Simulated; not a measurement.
**Convergence of ZrS$_{3}$ with the plane-wave cutoff**

These are results of an electronic-structure code, DFT PBE, scalar-relativistic, plane waves, PAW, not measurements.

```
Zr S
1.0
     5.13083   -0.02780    0.05474
    -0.01961    3.62087    0.01129
    -1.08086    0.03459    9.07946
Zr S
2 6
Cartesian
  0.8553 2.6278 5.8154
  3.1611 1.0233 3.2360
  4.2115 2.6470 1.7318
  -0.2327 0.8377 7.4833
  0.7212 0.8624 4.0824
  3.1077 2.5842 5.0502
  1.6689 0.8371 7.5968
  2.1989 2.8081 1.4821
```

The Γ-centred k-mesh is 6×6×4, the occupation rule is Gaussian smearing, 0.02 eV and the spin treatment is unpolarised. The valence charge of the PAW sets is Zr 12, S 6.

The atoms stay fixed while the plane-wave cutoff is varied. ΔE is the energy extrapolated to zero smearing, less that of the reference run (600 eV). The cell was strained and its atoms displaced at random, so that forces don't vanish. Pressure is positive in compression and holds a correction for the finite cutoff (Pulay stress).

Times are rough; the reference took 32 s on 2 threads of Intel(R) Xeon(R) Processor @ 2.70GHz, on a shared host, peak memory 0.9 GiB.

Problem. Tried: 200, 250, 300, 350, 420, 600 eV. From which plane-wave cutoff on does the energy per atom stay within 100, 10 and 1 meV of the reference?

Solution. 300 for 100 meV, 350 for 10 meV, 420 for 1 meV. The reference itself isn't shown to be converged. At 350 eV, where the energy is within 10 meV, force components already agree to within 0.005 eV/Å, where the largest force is 4.030 eV/Å.

| cutoff (eV) | ΔE (meV/atom) | P (GPa) | largest change of a force component (eV/Å) | gap on mesh (eV) | plane waves at Γ | wall time (s) |
| --- | --- | --- | --- | --- | --- | --- |
| 200 | 575 | 8.38 | 0.339 | 0.608 | 1089 | 7.2 |
| 250 | 105 | 7.71 | 0.063 | 0.614 | 1517 | 9.6 |
| 300 | 16.8 | 7.41 | 0.026 | 0.615 | 1973 | 13 |
| 350 | 2.68 | 7.33 | 0.005 | 0.614 | 2529 | 15 |
| 420 | 0.39 | 7.31 | 0.001 | 0.614 | 3307 | 21 |
| 600 | 0.00 | 7.30 | 0.000 | 0.614 | 5657 | 32 |